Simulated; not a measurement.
Crystal: Tc.

```
CELL_PARAMETERS angstrom
0.00000 1.95000 1.95000
1.95000 0.00000 1.95000
1.95000 1.95000 0.00000
ATOMIC_POSITIONS crystal
Tc 0.00000 0.00000 0.00000
```

This isn't the form of Tc at room conditions, which is hcp.

- Program: an electronic-structure code
- Task: relaxation of cell and atoms
- Functional: r2SCAN
- Potentials or basis: all-electron LAPW, scalar-relativistic
- Basis error allowed: 0.001 eV/atom
- k mesh: 12 × 12 × 12
- Occupations: fermi-dirac, width 0.05 eV
- Spin: no spin polarisation

At the start: volume 14.83 Å³/atom.

Task: Where does the relaxation end?

Result: Over 5 steps the energy falls by 19.6 meV/atom and the volume is 14.28 Å³/atom (-3.7 %); space group Fm-3m (No. 225, to 0.05 Å).

The path:
| step | energy change (eV) | largest force (eV/Å) | volume (Å³) |
| --- | --- | --- | --- |
| 1 | 0.0000 | 0.0000 | 14.83 |
| 2 | -0.0194 | 0.0000 | 14.34 |
| 3 | -0.0196 | 0.0000 | 14.28 |
| 4 | -0.0196 | 0.0000 | 14.28 |
| 5 | -0.0196 | 0.0000 | 14.28 |

Final structure:
```xyz
1
Lattice="0.0000 1.9256 1.9256 1.9256 0.0000 1.9256 1.9256 1.9256 0.0000" Properties=species:S:1:pos:R:3 pbc="T T T"
Tc    0.0000    0.0000    0.0000
```

The r2SCAN cell relaxation behind this needed 30 s of wall time on one thread of Arm Neoverse V2, with a peak memory of 0.31 GiB. Command: `dft run input.yaml --threads 1 --pin off --max-ram 3072MiB --backend cpu --events-out ev --progress --plain --runs-dir out`. The host was shared, so the time is rough. The program was a development build.
